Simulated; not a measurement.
Space group R-3m:H (No. 166). a = 3.532 Å, b = 3.532 Å, c = 17.001 Å, α = 90.00°, β = 90.00°, γ = 120.00°
```
atom site symmetry x y z
   Y    3b       -3m  0.6667  0.3333  0.8333
  Cu    3a       -3m  0.0000  0.0000  0.0000
   O    6c        3m  0.3333  0.6667  0.7730
```

Equation of state of this YCuO$_{2}$ structure (not necessarily the ground state), with shape and atoms relaxed at each volume where symmetry leaves them free. Method: DFT r2SCAN, scalar-relativistic, plane waves, PAW.

Cutoff 500 eV; k points 9×9×9 on the computed 4-atom cell (Γ-centred); Gaussian smearing, width 0.02 eV; no spin polarisation.

| V (Å³/atom) | E − E(largest V) (meV/atom) | P (GPa) | gap on mesh (eV) |
| --- | --- | --- | --- |
| 14.391 | 4.46 | 8.72 | 3.02 |
| 14.851 | -13.63 | 4.04 | 3.03 |
| 15.310 | -19.28 | 0.01 | 3.02 |
| 15.769 | -14.24 | -3.44 | 2.96 |
| 16.228 | 0.00 | -6.41 | 2.88 |

**Question.** Fit a third-order Birch–Murnaghan equation to E(V).

**Answer.** V0 = 15.31 Å³/atom, B0 = 124 GPa, B0' = 4.0.

Wall time of the runs with 4 atoms in the input, where recorded: r2SCAN cell relaxation, 71 s; r2SCAN fixed-volume relaxation (4 runs), 76 to 84 s each. They ran on one thread (processor not recorded). The times give a sense of scale, and aren't a controlled comparison. The program was a development build.
